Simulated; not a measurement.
**SnS: the effect of functional**

The system is SnS.

```xyz
2
Lattice="0.0000 3.2651 3.2651 3.2651 0.0000 3.2651 3.2651 3.2651 0.0000" Properties=species:S:1:pos:R:3 pbc="T T T"
Sn    0.0000    0.0000    0.0000
S     1.6326    1.6326    1.6326
```

Measurements of this composition are mostly on another form, of space group No. 62.

Alike in all runs:

| Property | Result |
| --- | --- |
| Program | unnamed code |
| Task | single point |
| Potentials or basis | all-electron PAW datasets made for the crystal |
| k mesh | 6 × 6 × 6 |
| Occupations | fermi-dirac, width 0.05 eV |
| Spin | no spin polarisation |

| functional | cutoff | gap on the mesh (eV) | pressure (GPa) |
| --- | --- | --- | --- |
| PBE | 240 eV (chosen from the basis error) | 0.32 | -0.1 |
| HSE06 | 270 eV (chosen from the basis error) | 0.72 | -0.6 |
| PBE0 | 270 eV (chosen from the basis error) | ? | ? |

Question: What does the run with functional PBE0 give?

Answer: gap on the mesh 1.35 eV; pressure -0.6 GPa.

Caveats: spin-orbit coupling is left out, which moves the levels of the heavy elements.

A k mesh can miss the band edges.

Wall time of the runs with 2 atoms in the input: PBE single point, 5.3 s; HSE06 single point, 3.4 min; PBE0 single point, 4.1 min. They ran on one thread of AMD EPYC 7R43 (Zen 3). This isn't a like-for-like benchmark. The hosts were shared, so the times are rough. The program was a development build.
